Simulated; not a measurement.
**Equation of state of ScCl from a dense series**

```yaml
crystal:
  lattice:
    - [1.73650, 1.00257, 8.90333]
    - [-1.73650, 1.00257, 8.90333]
    - [0.00000, -2.00514, 8.90333]
  atoms:
    - { symbol: Sc, position: [0.21370, 0.21370, 0.21370] }
    - { symbol: Sc, position: [0.78630, 0.78630, 0.78630] }
    - { symbol: Cl, position: [0.39140, 0.39140, 0.39140] }
    - { symbol: Cl, position: [0.60860, 0.60860, 0.60860] }
```

Atoms are numbered in the order listed.

The cell is COD entry 4343683, as deposited and not checked against the literature; nothing was relaxed.

The calculation used DFT, PBEsol, all-electron LAPW, scalar-relativistic.

Settings: a Γ-centred 10×10×10 k mesh, Fermi–Dirac smearing of 0.02 eV, basis error target 1 meV/atom, no spin polarisation.

The cell is scaled evenly. Fractional coordinates are held (clamped ions).

```csv
V (Å³/atom),P (GPa)
22.321,0.68
22.786,-0.55
23.018,-1.12
23.251,-1.66
23.483,-2.18
23.716,-2.66
24.181,-3.57
24.646,-4.38
```

Task: Fit a third-order Birch–Murnaghan curve to the pressures.

Result: P = (3B0/2)(y^(7/2) − y^(5/2))[1 + (3/4)(B0′ − 4)(y − 1)] with y = (V0/V)^(2/3) fits within 0.01 GPa for V0 = 22.572 Å³/atom, B0 = 59.5 GPa and B0′ = 4.04.

Task: Predict the pressure at the withheld volume, 21.856 Å³/atom.

Result: There y = 1.0217, so the fit gives 2.05 GPa; the run gave 2.05 GPa.

Cost: 9 timed runs behind this (inputs of 4 atoms) needed 90 s to 2 min of wall time each (median 1.8 min), on one thread of Arm Neoverse V1 or Intel Xeon Platinum 8259CL (Skylake/Cascade Lake). Launch command: `dft run input.yaml --threads 1 --pin off --max-ram 4096MiB --backend cpu --events-out ev --progress --plain --runs-dir out`. The hosts were shared, and the program was a development build.
